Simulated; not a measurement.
Crystal: TaF3.

```
Ta F
1.0
     3.90120    0.00000    0.00000
     0.00000    3.90120    0.00000
     0.00000    0.00000    3.90120
Ta F
1 3
Direct
  0.00000 0.00000 0.00000
  0.00000 0.00000 0.50000
  0.00000 0.50000 0.00000
  0.50000 0.00000 0.00000
```

- Program: an electronic-structure code
- Task: relaxation of cell and atoms
- Functional: revPBE
- Dispersion: D3(BJ)
- Potentials or basis: built-in PAW
- Cutoff: 420 eV (not typed: the program's choice for these potentials)
- k mesh: 7 × 7 × 7
- Occupations: fermi-dirac, width 0.05 eV
- Spin: no spin polarisation

At the start: volume 14.84 Å³/atom.

Q: Where does the relaxation end?

A: It ends after 10 steps and the volume is 17.58 Å³/atom (+18.4 %); space group Pm-3m (No. 221, to 0.05 Å).

The path:
```tsv
step	energy change (eV)	largest force (eV/Å)	volume (Å³)
1	0.0000	0.0000	59.37
2	-0.6554	0.0000	67.82
3	-0.6607	0.0000	68.79
4	-0.6604	0.0000	68.97
5	-0.7427	0.0000	68.97
6	-0.7475	0.0000	70.05
7	-0.7470	0.0000	70.28
8	-0.7513	0.0000	70.28
9	-0.7512	0.0000	70.32
10	-0.7512	0.0000	70.32
```

Final structure:
```
Ta F
1.0
     4.12749    0.00000    0.00000
     0.00000    4.12749    0.00000
     0.00000    0.00000    4.12749
Ta F
1 3
Direct
  0.00000 0.00000 0.00000
  0.00000 0.00000 0.50000
  0.00000 0.50000 0.00000
  0.50000 0.00000 0.00000
```

Caveat: the volume moved by over 15 %; the plane-wave basis is chosen anew once the cell has moved, so the energies of steps on either side of that aren't comparable; the pressure holds a Pulay correction of +0.5 GPa for the finite cutoff; the volume moved by +18 % from the deposited cell, more than functionals usually miss; pairwise dispersion overbinds metals, which lowers pressure and volume; the PAW data sets come from PBE, with cores solved anew for the run's functional, which leaves a small shift of forces and pressure.

Cost: a run of the revPBE+D3(BJ) cell relaxation behind this (4 atoms in its input) took 14 s (wall time) on one thread of Intel Xeon at 2.3 GHz, with a peak memory of 0.37 GiB. Launch command: `dft run input.yaml --threads 1 --pin off --max-ram 3584MiB --backend cpu --events-out ev --progress --plain --runs-dir out`. The host was shared with other jobs. The program was a development build.
